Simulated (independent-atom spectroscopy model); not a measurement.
Photoelectron survey of MnSiNi

Material: MnSiNi, density 6.554 g/cm³ (from a DFT-relaxed cell). Simulated without chemical shifts from Dirac-Slater cross sections, dipole angular factors and TPP-2M paths; analyser transmission is flat. The TPP-2M gap parameter is set to 0, which shortens the paths if the solid is an insulator. Listed are full shells bound by more than 14 eV, with kinetic energy above 150 eV and area above 1 % of the strongest (a doublet is listed only if both partners pass the cuts on binding and kinetic energy, and then whole if its stronger partner passes 1 %); Auger lines and the 2s levels of N, O and F are left out, and shallow levels are bands in real solids.

Conditions: photon energy 1253.6 eV, 90° between source and analyser.

```
binding energy (eV)  assignment  relative intensity
               47.2       Mn 3p                22.0
               66.2    Ni 3p3/2                22.2
               68.0    Ni 3p1/2                11.4
               82.3       Mn 3s                10.1
               99.2    Si 2p3/2                 8.4
               99.8    Si 2p1/2                 4.3
              110.8       Ni 3s                13.0
              149.7       Si 2s                14.4
              638.7    Mn 2p3/2                87.0
              649.9    Mn 2p1/2                44.2
              769.1       Mn 2s                32.7
              852.7    Ni 2p3/2               100.0
              870.0    Ni 2p1/2                49.8
             1008.6       Ni 2s                25.6
```
